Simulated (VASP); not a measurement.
# InAgTe2 (I-42d) in VASP: single point with LDA

Aim: the single point of InAgTe2 with LDA.

All numbers are computed with VASP 6.6.1; they aren't measurements. Logs are shortened: lines on timing, memory, paths and dates and some standing lists are left out, and cuts for length are marked.

### Step 1. The cell of the first run

It takes space group I-42d (No. 122, tetragonal). The conventional cell has a = 6.467 Å, b = 6.467 Å, c = 12.633 Å, α = 90.00°, β = 90.00°, γ = 90.00°. In (site symmetry -4) has 4 Te at 2.81 Å within 3.7 Å. Within 3.6 Å of Ag (site symmetry -4) lie 4 Te at 2.75 Å. Te (site symmetry 2) has 2 Ag at 2.75 Å and 2 In at 2.81 Å within 3.6 Å.

### Step 2. Single point, LDA

File INCAR:

```
SYSTEM = InAgTe2
ALGO = Normal ; EDIFF = 1E-6
ENCUT = 500 ; GGA_COMPAT = .FALSE.
ISIF = 2 ; ISMEAR = 0
LASPH = .TRUE. ; LCHARG = .FALSE.
LREAL = .FALSE. ; LWAVE = .FALSE.
NBANDS = 46 ; NELM = 120
PREC = Accurate ; SIGMA = 0.02
```

File KPOINTS:

```
k-points
0
G
  8 8 8
  0 0 0
```

File POSCAR:

```
InAgTe2
1.0
   -3.2336000000      3.2336000000      6.3165500000
    3.2336000000     -3.2336000000      6.3165500000
    3.2336000000      3.2336000000     -6.3165500000
In Ag Te
2 2 4
Direct
    0.5000000000      0.5000000000      0.0000000000
    0.2500000000      0.7500000000      0.5000000000
    0.0000000000      0.0000000000      0.0000000000
    0.7500000000      0.2500000000      0.5000000000
    0.3750000000      0.3666763860      0.4916763860
    0.6333236140      0.1250000000      1.0083236140
    0.8750000000      0.8833236140      0.5083236140
    0.1166763860      0.6250000000     -0.0083236140
```

Potentials or basis: VASP PAW LDA potentials, release 64 (In_d, Ag, Te).

Launch:

```sh
$ cat potpaw_LDA.64/In_d/POTCAR potpaw_LDA.64/Ag/POTCAR potpaw_LDA.64/Te/POTCAR > POTCAR
$ mpirun -np 1 vasp_std > vasp.out
```

OUTCAR:

```text
SYSTEM = InAgTe2
   EDIFF = 1E-6
   ENCUT = 500
   ISIF = 2
   ISMEAR = 0
   LASPH = .TRUE.
   LREAL = .FALSE.
   NELM = 120
   PREC = Accurate

 ion  position               nearest neighbor table
   1  0.500  0.500  0.000-   7 2.81   8 2.81   5 2.81   6 2.81
   2  0.250  0.750  0.500-   6 2.81   5 2.81   8 2.81   7 2.81
   3  0.000  0.000  0.000-   5 2.75   6 2.75   7 2.75   8 2.75
   4  0.750  0.250  0.500-   5 2.75   6 2.75   7 2.75   8 2.75
   5  0.375  0.367  0.492-   3 2.75   4 2.75   1 2.81   2 2.81
   6  0.633  0.125  0.008-   3 2.75   4 2.75   2 2.81   1 2.81
   7  0.875  0.883  0.508-   3 2.75   4 2.75   1 2.81   2 2.81
   8  0.117  0.625  0.992-   3 2.75   4 2.75   2 2.81   1 2.81

  LATTYP: Found a body centered tetragonal cell.
 ALAT       =     6.4672000000
 C/A-ratio  =     1.9534110589

  Lattice vectors:

 A1 = (  -3.2336000000,   3.2336000000,   6.3165500000)
 A2 = (   3.2336000000,  -3.2336000000,   6.3165500000)
 A3 = (   3.2336000000,   3.2336000000,  -6.3165500000)

Analysis of symmetry for initial positions (statically):
=====================================================================
 Subroutine PRICEL returns:
 Original cell was already a primitive cell.

 Routine SETGRP: Setting up the symmetry group for a
 body centered tetragonal supercell.

 Subroutine GETGRP returns: Found  8 space group operations
 (whereof  4 operations were pure point group operations)
 out of a pool of 16 trial point group operations.

The static configuration has the point symmetry S_4 .
 The point group associated with its full space group is D_2d.

Analysis of symmetry for dynamics (positions and initial velocities):
=====================================================================
 Subroutine PRICEL returns:
 Original cell was already a primitive cell.

 Routine SETGRP: Setting up the symmetry group for a
 body centered tetragonal supercell.

 Subroutine GETGRP returns: Found  8 space group operations
 (whereof  4 operations were pure point group operations)
 out of a pool of 16 trial point group operations.

The dynamic configuration has the point symmetry S_4 .
 The point group associated with its full space group is D_2d.

 Subroutine INISYM returns: Found  8 space group operations
 (whereof  4 operations are pure point group operations),
 and found     1 'primitive' translations

----------------------------------------------------------------------------------------

                                     Primitive cell

  volume of cell :     264.1877

  direct lattice vectors                    reciprocal lattice vectors
[... 109 lines left out ...]
   PSTRESS=    0.0 pullay stress
   NELECT =      72.0000    total number of electrons
   NUPDOWN=      -1.0000    fix difference up-down
   EMIN   =  10.00;   EMAX   =-10.00  energy-range for DOS
   EFERMI =   0.00;   METHOD = LEGACY
   ISMEAR =     0;   SIGMA  =   0.02  broadening in eV -4-tet -1-fermi 0-gaus
   EFERMI_NEDOS =   21; number of points for ismear=-14 and -15
   IALGO  =     38    algorithm
   IMIX   =      4    mixing-type and parameters
     AMIX     =   0.40;   BMIX     =  1.00
     AMIX_MAG =   1.60;   BMIX_MAG =  1.00
  volume/ion in A,a.u.               =      33.02       222.85
  Fermi-wavevector in a.u.,A,eV,Ry     =   1.061406  2.005766 15.328085  1.126582
  Thomas-Fermi vector in A             =   2.196821
   LORBIT       =      0    0 simple, 1 ext, 2 COOP (PROOUT), +10 PAW based schemes
   GGA     = CA    functional components
   LHFCALC =     F    Hartree Fock is set to
   AEXX    =    0.0000 exact exchange contribution
   IVDW    =     0    specifies the selected vdW correction
   LEPSILON=     F    determine dielectric tensor
   LRPA    =     F    only Hartree local field effects (RPA)
 non-spin polarized calculation
 Gauss-broadening in eV      SIGMA  =   0.02
  energy-cutoff  :      500.00
  volume of cell :      264.19
 maximum number of plane-waves:      6751
 NGX is ok and might be reduce to    60
   NGX = 29   NGY = 29   NGZ = 29

 number of electron      72.0000008 magnetization

 Free energy of the ion-electron system (eV)
  ---------------------------------------------------
  ext. energy  EPLUGINS =         0.00000000
  ---------------------------------------------------
  free energy    TOTEN  =       -30.85724695 eV

  energy without entropy =      -30.85721591  energy(sigma->0) =      -30.85723143

 E-fermi :   4.4587     XC(G=0):  -9.0905

 val. band max:        4.4468788199   @ k =   0.0000   0.0000   0.0000
 cond. band min:       4.4705579849   @ k =   0.0000   0.0000   0.0000
 fundamental gap:      0.0236791650
 Fermi energy:         4.4587184041

 k-point     1 :       0.0000    0.0000    0.0000
  band No.  band energies     occupation
      1     -10.3409      2.00000
      2     -10.3342      2.00000
      3     -10.3342      2.00000
      4     -10.2652      2.00000
      5     -10.2502      2.00000
      6     -10.2502      2.00000
[... 1165 lines left out ...]
     45       9.4231      0.00000
     46       9.5729      0.00000

 [... further k-points ...]

------------------------ aborting loop because EDIFF is reached ----------------------------------------

  FORCE on cell =-STRESS in cart. coord.  units (eV):
  Direction    XX          YY          ZZ          XY          YZ          ZX
  --------------------------------------------------------------------------------------
  -------------------------------------------------------------------------------------
  Total       -2.7348191     -2.7348191     -2.1880772      0.0000000      0.0000000      0.0000000
  in kB      -16.5854270    -16.5854270    -13.2696877      0.0000000      0.0000000      0.0000000
  external PRESSURE =     -15.4801806 kB  Pullay stress =       0.0000000 kB

 VOLUME and BASIS-vectors are now :
 -----------------------------------------------------------------------------
  energy-cutoff  :      500.00
  volume of cell :      264.19
      direct lattice vectors                 reciprocal lattice vectors
    -3.233600000  3.233600000  6.316550000     0.000000000  0.154626423  0.079157135
     3.233600000 -3.233600000  6.316550000     0.154626423  0.000000000  0.079157135
     3.233600000  3.233600000 -6.316550000     0.154626423  0.154626423  0.000000000

 POSITION                                       TOTAL-FORCE (eV/Angst)
 -----------------------------------------------------------------------------------
      0.00000      0.00000      6.31655         0.000000      0.000000     -0.000000
      3.23360     -0.00000      3.15828         0.000000     -0.000000     -0.000000
      0.00000      0.00000      0.00000         0.000000      0.000000      0.000000
     -0.00000      3.23360      3.15828         0.000000     -0.000000      0.000000
      1.56297      1.61680      1.57914        -0.041332     -0.000000      0.000000
     -1.61680      1.67063      4.73741         0.000000      0.041332      0.000000
      1.67063      1.61680      7.89569         0.041332     -0.000000      0.000000
      4.85040      1.56297     -1.57914         0.000000     -0.041332      0.000000
 -----------------------------------------------------------------------------------
    total drift:                               -0.000001     -0.000001     -0.000002

  FREE ENERGIE OF THE ION-ELECTRON SYSTEM (eV)
  ---------------------------------------------------
  free  energy   TOTEN  =       -30.8572469550 eV

  energy  without entropy=      -30.8572159078  energy(sigma->0) =      -30.85723143
```

It took 10 min on 1 thread of Intel Xeon 6975P-C (Granite Rapids), shared host; peak memory 0.78 GiB.

Results:

```yaml
Free_energy: -30.8572 eV
Pressure: -1.5 GPa
Largest_force: 0.041 eV/Å
Band_gap_on_the_k_mesh: 0.02 eV
```

Forces in eV/Å, atoms in the order of the input:
```
In   0.000  0.000  0.000
In   0.000  0.000  0.000
Ag   0.000  0.000  0.000
Ag   0.000  0.000  0.000
Te  -0.041  0.000  0.000
Te   0.000  0.041  0.000
Te   0.041  0.000  0.000
Te   0.000 -0.041  0.000
```

Caveat: semilocal functionals underestimate gaps, and a narrow one can read as zero; spin-orbit coupling is left out, which moves the levels of the heavy elements.
